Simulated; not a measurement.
# Bi: changes ranked by their effect on the pressure

```yaml
crystal:
  lattice:
    - [3.33628, -3.05540, 0.00000]
    - [3.33628, 3.05540, 0.00000]
    - [-1.15098, 0.00000, 3.09291]
  atoms:
    - { symbol: Bi, position: [0.25180, 0.25180, 0.14900] }
    - { symbol: Bi, position: [0.74820, 0.74820, 0.85100] }
```

Atoms are numbered in the order listed.

The structure is an experimental refinement, used without relaxation.

Method: DFT, PBE, all-electron LAPW, scalar-relativistic.

Sampling and basis: a Γ-centred 8×8×11 k mesh, Fermi–Dirac smearing of 0.05 eV, basis error target 0.25 meV/atom, no spin polarisation.

Spin–orbit coupling is off unless a change turns it on.

In this reference run the pressure is 4.1 GPa (positive in compression). Each change below is made alone, on the same k mesh, with fractional coordinates held unless an atom is moved; x, y and z are the Cartesian axes.

Question: One change shifts the pressure by -1.3 GPa. Which?
A. volume scaled by 1.03
B. volume scaled by 0.97
C. no relativity
D. volume scaled by 1.02
E. functional r2scan
F. equal xy, yz and zx engineering shear strains of -3 %

Answer: D. The others give: equal xy, yz and zx engineering shear strains of -3 %, +0.1 GPa; volume scaled by 0.97, +2.2 GPa; functional r2scan, -0.8 GPa; no relativity, +2.9 GPa; volume scaled by 1.03, -1.9 GPa.

Run times: 7 timed runs behind this (inputs of 2 atoms) took 69 s to 2.5 min of wall time each (median 1.7 min), on one thread of Arm Neoverse V2 or Intel Xeon Platinum 8488C (Sapphire Rapids), where recorded. Launch command of the longest: `dft run input.yaml --threads 1 --pin off --max-ram 2048MiB --backend cpu --events-out ev --progress --plain --runs-dir out`. Some hosts were shared, and the program was a development build.
